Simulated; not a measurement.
# How much do the gradients of GaAsO₄ depend on the method?

Cell: a refined structure from the COD, its atoms then relaxed with PBE in this cell.

```cif
data_GaAsO4
_symmetry_space_group_name_H-M 'P3_121'
_symmetry_Int_Tables_number 152
_cell_length_a 5.0400
_cell_length_b 5.0400
_cell_length_c 11.4080
_cell_angle_alpha 90.000
_cell_angle_beta 90.000
_cell_angle_gamma 120.000
loop_
_atom_site_label
_atom_site_type_symbol
_atom_site_symmetry_multiplicity
_atom_site_Wyckoff_symbol
_atom_site_fract_x
_atom_site_fract_y
_atom_site_fract_z
Ga Ga 3 a 0.4490 0.0000 0.3333
As As 3 b 0.4486 0.0000 0.8333
O7 O 6 c 0.3934 0.3191 0.3811
O13 O 6 c 0.3943 0.2968 0.8703
```

One atom of each set is listed.

First run. Method: Kohn–Sham DFT, PBE, plane waves and PAW, scalar-relativistic, 420 eV cutoff, Γ-centred 5×5×2 k-points, Fermi–Dirac smearing 0.02 eV.

| site | V_zz (10²¹ V/m²) | η |
| --- | --- | --- |
| Ga | -1.62 | 0.88 |
| As | -0.65 | 0.68 |
| O7 | 13.93 | 0.56 |
| O13 | 14.08 | 0.48 |

Second run. The same atoms and settings, except that the functional is r2SCAN and the cutoff is 500 eV.

(1) Given the first result, estimate the second.

## Answers

(1) 

```
site   V_zz     η  change of V_zz
  Ga  -1.65  0.83           -0.03
  As  -0.79  0.54           -0.14
  O7  14.11  0.55           +0.18
 O13  14.23  0.46           +0.15
```

The largest change of V_zz is on O7, from 13.93 to 14.11. In per cent, |V_zz| changes by +2 on Ga, +21 on As, +1 on O (all sites that start above 0.5).

For the second run: At this cell the principal stresses reach 5 GPa in size with r2SCAN, which can matter for small gradients. The largest force is 0.6 eV/Å, so the atoms aren't at the calculated equilibrium and relaxing them would move these values.

Cost: of two timed runs behind this (inputs of 18 atoms), the shorter took 37 s of wall time and the longer 57 s, on one thread of Intel Xeon 6975P-C (Granite Rapids). Launch command: `dft run input.yaml --threads 1 --pin off --max-ram 2560MiB --backend cpu --events-out ev --progress --plain --runs-dir out`. The hosts were shared, so the times are rough. The program was a development build.
